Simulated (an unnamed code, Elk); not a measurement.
# Bi: levels along high-symmetry lines

```
CELL_PARAMETERS angstrom
-1.98143 1.98143 1.98143
1.98143 -1.98143 1.98143
1.98143 1.98143 -1.98143
ATOMIC_POSITIONS crystal
Bi 0.00000 0.00000 0.00000
```

The cell is the one relaxed in the Materials Project (mp-568610), not relaxed further here; entries there can be hypothetical.

Spin–orbit coupling is left out, though it moves levels of the heavy atoms by tenths of an eV or more.

Level of theory: Elk 11.2.3 with local patches, DFT, PBE, all-electron APW+lo, Dirac cores, scalar-relativistic bands.

Numerical set-up: a Γ-centred 12×12×12 k mesh, Fermi–Dirac smearing of 0.0272 eV, R·Kmax = 8 on the mean sphere radius, lmax = 10, no spin polarisation; the unnamed code's LAPW agrees with Elk's plain run of this crystal in finding no gap (where the two part, Elk's levels and gaps are left out).

Points in fractions of the reciprocal vectors of this cell: Γ (0, 0, 0), H (0.5, -0.5, 0.5), N (0, 0, 0.5), P (0.25, 0.25, 0.25). The path joins them by straight lines in the order Γ–H–N–Γ–P–H–P–N; legs that retrace an earlier one aren't tabulated. Energies are in eV from the Fermi level.

Is there a gap?

none: with an odd electron count and no spin polarisation the bands can't all be full, a metal in this set-up (spin order or a larger cell could open a gap).

List the levels between -5 and 5 eV at the symmetry points.


Γ: none in this range
H: -1.89 (×3), 3.45 (×2)
N: 1.50, 3.40
P: -2.42 (×3)

Wall times: unnamed code, 9.7 s on one thread (processor not recorded). Some hosts were shared with other jobs. The unnamed code was a development build.
